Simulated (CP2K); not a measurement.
# PdPt under changes of volume

One of the cells (15.117 Å³/atom); the others are scaled copies at fixed shape and fractional positions:

```
Pt Pd
1.0
     2.76680    0.00000    0.00000
    -1.38340    2.39612    0.00000
    -1.38340   -0.79871    4.56037
Pt Pd
1 1
Cartesian
  1.3834 0.7987 2.2802
  0.0000 0.0000 0.0000
```

The cell comes from a database or a generator and needn't be the stable form of this composition.

| Item | Value |
| --- | --- |
| Program | CP2K 2026.2 |
| Functional | PBE |
| Potentials or basis | POTENTIAL_UZH Pt GTH-PBE-q18, Pd GTH-PBE-q18; TZVP-MOLOPT-PBE-GTH basis |
| Density cutoff | 6803 eV |
| k mesh | 12 × 12 × 12 |
| Occupations | fermi-dirac, width 0.05 eV |
| Spin | no spin polarisation |

| volume (Å³/atom) | energy over the lowest point (meV/atom) | pressure (GPa) |
| --- | --- | --- |
| 14.210 | ? | ? |
| 14.512 | 46.00 | 16.5 |
| 14.814 | 20.75 | 10.7 |
| 15.117 | 5.82 | 5.5 |
| 15.419 | 0.00 | 1.0 |
| 15.721 | 2.20 | -3.0 |
| 16.024 | 11.44 | -6.5 |

**Question.** What does the run at 14.210 Å³/atom give?

**Answer.** Energy over the lowest point 82.89 meV/atom; pressure 23.0 GPa.

Worked out: A Birch-Murnaghan fit of order 3 (a polynomial in V^(-2/3)) to the other rows has its minimum at 15.48 Å³/atom with B0 = V·E''(V) = 211 GPa and B' = 5.6 at fixed shape and positions, which overstates the stiffness. It gives 82.99 meV/atom at 14.210 Å³/atom, against the run's 82.89, and -dE/dV = 23.0 GPa, against 23.0.

Energies are extrapolated to zero smearing.

Caveats: the basis of atomic orbitals isn't converged, which shifts pressures, moduli and gaps.

Run times: 7 timed runs behind this (PBE single point; inputs of 2 atoms) needed 3.2 to 5.7 min of wall time each (median 5.1 min), on one thread of AMD EPYC 7R43 (Zen 3). Launch command: `OMP_NUM_THREADS=1 cp2k.psmp -i pdpt_eos.inp -o pdpt_eos.out`. The hosts were shared with other jobs.
